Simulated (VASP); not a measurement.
# TiSe (P4/nmm) in VASP: settings compared

One crystal, TiSe, is run at these levels: PBEsol, rev-vdW-DF2, PBE; tasks: single point, relaxation of cell and atoms.

Program: VASP 6.6.1. These are calculated values, not measurements. Logs are shortened: lines on timing, memory, paths and dates and some standing lists are left out, and cuts for length are marked.

**1. The crystal as given**

Symmetry: P4/nmm, No. 129, tetragonal system. The conventional cell has a = 4.178 Å, b = 4.178 Å, c = 5.984 Å, α = 90.00°, β = 90.00°, γ = 90.00°. Around Se (site symmetry 4mm) lie 4 Ti at 2.53 Å. Ti (site symmetry -4m2) has 4 Se at 2.53 Å as nearest neighbours.

The cell comes from a database or a generator and needn't be the stable form of this composition.

**2. Single point, PBEsol**

Input file run.py:

```python
from ase import Atoms
from ase.calculators.vasp import Vasp
from ase.dft.bandgap import bandgap

atoms = Atoms(
    ['Se', 'Se', 'Ti', 'Ti'],
    cell=[[4.178357, 0.0, 0.0], [0.0, 4.178357, 0.0], [0.0, 0.0, 5.984423]],
    scaled_positions=[[0.0, 0.5, 0.760556], [0.5, 0.0, 0.239444], [0.0, 0.0, 0.0], [0.5, 0.5, 0.0]],
    pbc=True,
)
calc = Vasp(
    directory='calc',
    xc='pbesol',
    pp='PBE',
    setups='materialsproject',
    prec='Accurate',
    encut=520,
    ediff=1e-07,
    ismear=0,
    sigma=0.05,
    lreal=False,
    lasph=True,
    nelm=80,
    algo='Normal',
    isif=2,
    lwave=False,
    lcharg=False,
    kpts=[7, 7, 5],
    gamma=True,
)
atoms.calc = calc

print('energy (eV):', atoms.get_potential_energy())
print('free energy (eV):', atoms.get_potential_energy(force_consistent=True))
print('forces (eV/A):')
print(atoms.get_forces())
print('stress (eV/A^3, Voigt):', atoms.get_stress())
print('Fermi level (eV):', calc.get_fermi_level())
gap, top, bottom = bandgap(calc)
print('band gap (eV):', gap, 'from (spin, k, band)', top, 'to', bottom)
```

Potentials or basis: VASP PAW PBE potentials, release 64 (Se, Ti_pv).

Run with:

```bash
$ python run.py
```

The log of the run:

```text
energy (eV): -27.54405929
free energy (eV): -27.54649744
forces (eV/A):
[[-0.          0.          0.30596978]
 [ 0.          0.         -0.30596978]
 [ 0.         -0.          0.        ]
 [ 0.          0.          0.        ]]
stress (eV/A^3, Voigt): [ 0.01862087  0.01862087  0.01350082 -0.         -0.         -0.        ]
Fermi level (eV): 3.1306174
band gap (eV): 0.0 from (spin, k, band) (None, None, None) to (None, None, None)
```

OUTCAR:

```text
ENCUT = 520.000000
   EDIFF = 1.00e-07
   GGA = PS
   PREC = Accurate
   ISIF = 2
   ISMEAR = 0
   NELM = 80
   LASPH = .TRUE.
   LREAL = .FALSE.

 ion  position               nearest neighbor table
   1  0.000  0.500  0.761-   3 2.53   4 2.53   3 2.53   4 2.53
   2  0.500  0.000  0.239-   3 2.53   4 2.53   4 2.53   3 2.53
   3  0.000  0.000  0.000-   1 2.53   2 2.53   1 2.53   2 2.53   4 2.95   4 2.95   4 2.95   4 2.95

   4  0.500  0.500  0.000-   1 2.53   2 2.53   2 2.53   1 2.53   3 2.95   3 2.95   3 2.95   3 2.95

  LATTYP: Found a simple tetragonal cell.
 ALAT       =     4.1783570000
 C/A-ratio  =     1.4322431042

  Lattice vectors:

 A1 = (   4.1783570000,   0.0000000000,   0.0000000000)
 A2 = (   0.0000000000,   4.1783570000,   0.0000000000)
 A3 = (   0.0000000000,   0.0000000000,   5.9844230000)

Analysis of symmetry for initial positions (statically):
=====================================================================
 Subroutine PRICEL returns:
 Original cell was already a primitive cell.

 Routine SETGRP: Setting up the symmetry group for a
 simple tetragonal supercell.

 Subroutine GETGRP returns: Found 16 space group operations
 (whereof  8 operations were pure point group operations)
 out of a pool of 16 trial point group operations.

The static configuration has the point symmetry D_2d.
 The point group associated with its full space group is D_4h.

Analysis of symmetry for dynamics (positions and initial velocities):
=====================================================================
 Subroutine PRICEL returns:
 Original cell was already a primitive cell.

 Routine SETGRP: Setting up the symmetry group for a
 simple tetragonal supercell.

 Subroutine GETGRP returns: Found 16 space group operations
[... 139 lines left out ...]
 non-spin polarized calculation
 Gauss-broadening in eV      SIGMA  =   0.05
  energy-cutoff  :      520.00
  volume of cell :      104.48
 maximum number of plane-waves:      2828
 NGX is ok and might be reduce to    32
   NGX = 15   NGY = 15   NGZ = 23

 number of electron      31.9999992 magnetization

 Free energy of the ion-electron system (eV)
  ---------------------------------------------------
  ext. energy  EPLUGINS =         0.00000000
  ---------------------------------------------------
  free energy    TOTEN  =       -27.54649744 eV

  energy without entropy =      -27.54162114  energy(sigma->0) =      -27.54405929

 E-fermi :   3.1306     XC(G=0):  -8.9974

 val. band max:        3.0708992410   @ k =   0.4286   0.2857   0.2000
 cond. band min:       3.1336938733   @ k =   0.4286   0.2857   0.4000
 fundamental gap:      0.0627946323
 Fermi energy:         3.1306174023

 k-point     1 :       0.0000    0.0000    0.0000
  band No.  band energies     occupation
      1     -30.4237      2.00000
      2     -30.3377      2.00000
      3     -30.2444      2.00000
      4     -30.2444      2.00000
      5     -29.9582      2.00000
      6     -29.9582      2.00000
[... 541 lines left out ...]
     19       3.7833      0.00000
     20       3.8195      0.00000

 [... further k-points ...]

------------------------ aborting loop because EDIFF is reached ----------------------------------------

  FORCE on cell =-STRESS in cart. coord.  units (eV):
  Direction    XX          YY          ZZ          XY          YZ          ZX
  --------------------------------------------------------------------------------------
  -------------------------------------------------------------------------------------
  Total       -1.9455083     -1.9455083     -1.4105660      0.0000000      0.0000000      0.0000000
  in kB      -29.8339193    -29.8339193    -21.6307028      0.0000000      0.0000000      0.0000000
  external PRESSURE =     -27.0995138 kB  Pullay stress =       0.0000000 kB

 VOLUME and BASIS-vectors are now :
 -----------------------------------------------------------------------------
  energy-cutoff  :      520.00
  volume of cell :      104.48
      direct lattice vectors                 reciprocal lattice vectors
     4.178357000  0.000000000  0.000000000     0.239328521  0.000000000  0.000000000
     0.000000000  4.178357000  0.000000000     0.000000000  0.239328521  0.000000000
     0.000000000  0.000000000  5.984423000     0.000000000  0.000000000  0.167100487

 POSITION                                       TOTAL-FORCE (eV/Angst)
 -----------------------------------------------------------------------------------
      0.00000      2.08918      4.55149        -0.000000      0.000000      0.305970
      2.08918      0.00000      1.43293         0.000000      0.000000     -0.305970
      0.00000      0.00000      0.00000         0.000000     -0.000000      0.000000
      2.08918      2.08918      0.00000         0.000000      0.000000      0.000000
 -----------------------------------------------------------------------------------
    total drift:                                0.000000     -0.000000      0.000000

  FREE ENERGIE OF THE ION-ELECTRON SYSTEM (eV)
  ---------------------------------------------------
  free  energy   TOTEN  =       -27.5464974365 eV

  energy  without entropy=      -27.5416211435  energy(sigma->0) =      -27.54405929
```

INCAR:

```text
ENCUT = 520.000000
SIGMA = 0.050000
EDIFF = 1.00e-07
ALGO = Normal
GGA = PS
PREC = Accurate
ISIF = 2
ISMEAR = 0
NELM = 80
LASPH = .TRUE.
LCHARG = .FALSE.
LWAVE = .FALSE.
LREAL = .FALSE.
```

Run time: 34 s. Hardware: 1 thread of Intel Xeon 6975P-C (Granite Rapids), shared host; peak memory 0.23 GiB.

Results:

```
Free energy            : -27.5465 eV
Pressure               : -2.7 GPa
Largest force          : 0.306 eV/Å
Band gap on the k mesh : none (metal or under the smearing width)
```

Forces in eV/Å, atoms in the order of the input:
```
Se   0.000  0.000  0.306
Se   0.000  0.000 -0.306
Ti   0.000  0.000  0.000
Ti   0.000  0.000  0.000
```

Stress tensor (GPa, compression positive):
```
-2.98  0.00  0.00
 0.00 -2.98  0.00
 0.00  0.00 -2.16
```

Caveat: the PAW data sets were made with another functional, which shifts forces and pressure a little; this functional lacks dispersion, which binds the layers, so the pressure and a relaxed spacing across them are unreliable.

**3. Relaxation of cell and atoms, rev-vdW-DF2**

Input file run.py:

```python
from ase.calculators.vasp import Vasp
from ase.io import read

atoms = read('TiSe.cif', primitive_cell=True, subtrans_included=False)
calc = Vasp(
    directory='calc',
    xc='rev-vdw-df2',
    pp='PBE',
    setups='recommended',
    prec='Accurate',
    encut=600,
    ediff=1e-06,
    ismear=-5,
    sigma=0.05,
    lreal=False,
    lasph=True,
    nelm=80,
    algo='Normal',
    isif=3,
    lwave=False,
    lcharg=False,
    ibrion=1,
    nsw=60,
    ediffg=-0.01,
    kpts=[7, 7, 5],
    gamma=True,
)
atoms.calc = calc

print('energy (eV):', atoms.get_potential_energy())
print('free energy (eV):', atoms.get_potential_energy(force_consistent=True))
print('forces (eV/A):')
print(atoms.get_forces())
print('stress (eV/A^3, Voigt):', atoms.get_stress())
print('Fermi level (eV):', calc.get_fermi_level())
print('cell (A, degrees):', atoms.cell.cellpar())
print('volume (A^3):', atoms.get_volume())
print('scaled positions:')
print(atoms.get_scaled_positions())
```

Input file TiSe.cif:

```cif
data_TiSe
_cell_length_a 4.17835700
_cell_length_b 4.17835700
_cell_length_c 5.98442300
_cell_angle_alpha 90.00000000
_cell_angle_beta 90.00000000
_cell_angle_gamma 90.00000000
_space_group_name_H-M_alt 'P4/nmm'
_space_group_name_Hall 'P 4ab 2ab -1ab'
_space_group_IT_number 129
loop_
_space_group_symop_operation_xyz
'x,y,z'
'-y+1/2,x+1/2,z'
'-x,-y,z'
'y+1/2,-x+1/2,z'
'x+1/2,-y+1/2,-z'
'-y,-x,-z'
'-x+1/2,y+1/2,-z'
'y,x,-z'
'-x+1/2,-y+1/2,-z'
'y,-x,-z'
'x+1/2,y+1/2,-z'
'-y,x,-z'
'-x,y,z'
'y+1/2,x+1/2,z'
'x,-y,z'
'-y+1/2,-x+1/2,z'
loop_
_atom_site_label
_atom_site_type_symbol
_atom_site_symmetry_multiplicity
_atom_site_Wyckoff_symbol
_atom_site_fract_x
_atom_site_fract_y
_atom_site_fract_z
_atom_site_occupancy
Se1 Se 2 c 0.0000000000 0.5000000000 0.7605560000 1
Ti1 Ti 2 a 0.0000000000 0.0000000000 0.0000000000 1
```

Potentials or basis: VASP PAW PBE potentials, release 64 (Se, Ti_sv).

Run with:

```bash
$ python run.py
```

Wall time 22 min (1 thread of Intel Xeon 6975P-C (Granite Rapids), shared host); peak memory 0.61 GiB.

Results (log left out):

| Item | Value |
| --- | --- |
| Free energy | -18.1147 eV |
| Relaxed volume | 22.94 Å³/atom |
| Relaxed cell | a = 4.147 Å, b = 4.147 Å, c = 5.337 Å, α = 90.00°, β = 90.00°, γ = 90.00° |
| Space group after relaxing (to 0.05 Å) | P4/nmm (No. 129) |
| Energy gained by relaxing | 18.5 meV/atom |
| Ionic steps | 14 |
| Pressure after relaxing | 0.0 GPa |
| Largest force after relaxing | 0.007 eV/Å |
| Band gap on the k mesh | none (metal or under the smearing width) |

Forces on the atoms (eV/Å):
```
Se   0.000  0.000  0.007
Se   0.000  0.000 -0.007
Ti   0.000  0.000  0.000
Ti   0.000  0.000  0.000
```

The path:
```tsv
step	energy change (eV)	largest force (eV/Å)	pressure (GPa)	volume (Å³)
1	0.0000	0.0346	-1.39	104.48
2	-0.0062	0.4085	0.90	101.09
3	-0.0153	0.1497	-0.51	102.37
4	-0.0195	0.1386	-0.51	101.89
5	-0.0022	0.1748	-0.55	103.79
6	-0.0281	0.2102	0.03	100.27
7	-0.0306	0.1261	-0.41	100.53
8	-0.0327	0.1186	-0.45	100.29
9	-0.0056	0.1355	-0.62	103.53
10	-0.0701	0.0900	0.36	93.29
11	-0.0619	0.0321	-0.45	96.19
12	-0.0690	0.0295	-0.22	94.48
13	-0.0733	0.0075	-0.06	92.68
14	-0.0739	0.0073	0.01	91.78
```

Final structure:
```
Se Ti
1.0
     4.14705    0.00000    0.00000
     0.00000    4.14705    0.00000
     0.00000    0.00000    5.33651
Se Ti
2 2
Direct
  0.00000 0.50000 0.72953
  0.50000 0.00000 0.27047
  0.00000 0.00000 0.00000
  0.50000 0.50000 0.00000
```

Levels at points of the mesh, in eV from the Fermi level:
| k point | band 14 | band 15 | band 16 | band 17 | band 18 | band 19 | band 20 | band 21 | band 22 |
| --- | --- | --- | --- | --- | --- | --- | --- | --- | --- |
| (0.00, 0.00, 0.00) | -3.51 | -3.44 | -3.44 | -1.31 | 0.57 | 0.61 | 0.98 | 1.52 | 1.72 |

Caveat: the PAW data sets were made with another functional, which shifts forces and pressure a little; tetrahedron occupations give inexact forces and stress in metals.

**4. Single point, PBE**

This run uses another cell than the first one, of 91.07 Å³/atom, 3.487 times its volume.

Input file INCAR:

```
PREC     = Accurate       # precision mode
ENCUT    = 600            # plane-wave cutoff, eV
EDIFF    = 1E-7           # SCF threshold, eV
ISMEAR   = 1              # smearing method
SIGMA    = 0.1            # smearing width, eV
LREAL    = F              # projectors in reciprocal space
LASPH    = T              # aspherical terms in the spheres
NELM     = 120            # most SCF steps
ALGO     = Normal         # electronic algorithm
ISIF     = 2              # what is computed and relaxed
LWAVE    = F              # write WAVECAR
LCHARG   = F              # write CHGCAR
LDIPOL   = T            
IDIPOL   = 3            
DIPOL    = 0.5 0.5 0.500
GGA      = PE             # functional
NBANDS   = 30             # bands
LVHAR    = T            
LVACPOTAV= T
```

Input file KPOINTS:

```
Automatic mesh
0
Gamma
  12 12 1
```

Input file POSCAR:

```
TiSe
1.0
    4.1783570000      0.0000000000      0.0000000000
    0.0000000000      4.1783570000      0.0000000000
    0.0000000000      0.0000000000     20.8658683614
Se Ti
2 2
Direct
    0.0000000000      0.5000000000      0.4313264056
    0.5000000000      0.0000000000      0.5686735944
    0.5000000000      0.5000000000      0.5000000000
    0.0000000000      0.0000000000      0.5000000000
```

Run with:

```bash
$ cat potpaw_PBE.64/Se/POTCAR potpaw_PBE.64/Ti_sv/POTCAR > POTCAR
$ mpirun -np 1 vasp_std > vasp.out
```

Wall time 7.6 min (1 thread of Intel Xeon Platinum 8488C (Sapphire Rapids), shared host); peak memory 0.68 GiB.

The run converged, but some of its settings lie outside the range that counts as converged, so its numbers aren't taken as properties of the crystal.

What came out:

```yaml
Free_energy: -25.9947 eV
Largest_force: 0.020 eV/Å
Band_gap_on_the_k_mesh: none (metal or under the smearing width)
Work_function_of_the_upper_face: 4.22 eV
Work_function_of_the_lower_face: 4.22 eV
```

**5. The reference run**

An earlier run on the cell as given: functional PBE; potentials or basis VASP PAW PBE potentials, release 64 (Se, Ti_sv); cutoff 520 eV; k mesh 7 × 7 × 5; occupations fermi-dirac, width 0.05 eV; no spin polarisation.

* Pressure: 0.0 GPa
* Largest force: 0.018 eV/Å
* Band gap on the k mesh: none (metal or under the smearing width)

**6. Overview**

| task | level | potentials or basis | cell | cutoff (eV) | smearing | optimiser | other keys | gap on the mesh (eV) | pressure (GPa) | largest force (eV/Å) |
| --- | --- | --- | --- | --- | --- | --- | --- | --- | --- | --- |
| single point | PBEsol | VASP PAW PBE potentials, release 64 (Se, Ti_pv) | as given | 520 | gaussian 0.05 eV | - | - | none | -2.7 | 0.31 |
| relaxation of cell and atoms | rev-vdW-DF2 | VASP PAW PBE potentials, release 64 (Se, Ti_sv) | relaxed | 600 | tetrahedron | vasp | IBRION = 1 | none | 0.0 | 0.01 |
| single point | PBE | VASP PAW PBE potentials, release 64 (Se, Ti_sv) | as given | 520 | fermi-dirac 0.05 eV | - | - | none | 0.0 | 0.02 |

Alike in all rows: no spin polarisation; k mesh 7 × 7 × 5.

Caveats: the PAW data sets were made with another functional, which shifts forces and pressure a little (some runs); this functional lacks dispersion, which binds the layers, so the pressure and a relaxed spacing across them are unreliable (some runs); tetrahedron occupations give inexact forces and stress in metals (some runs).

Absolute energies hang on the potentials; compare differences alone.
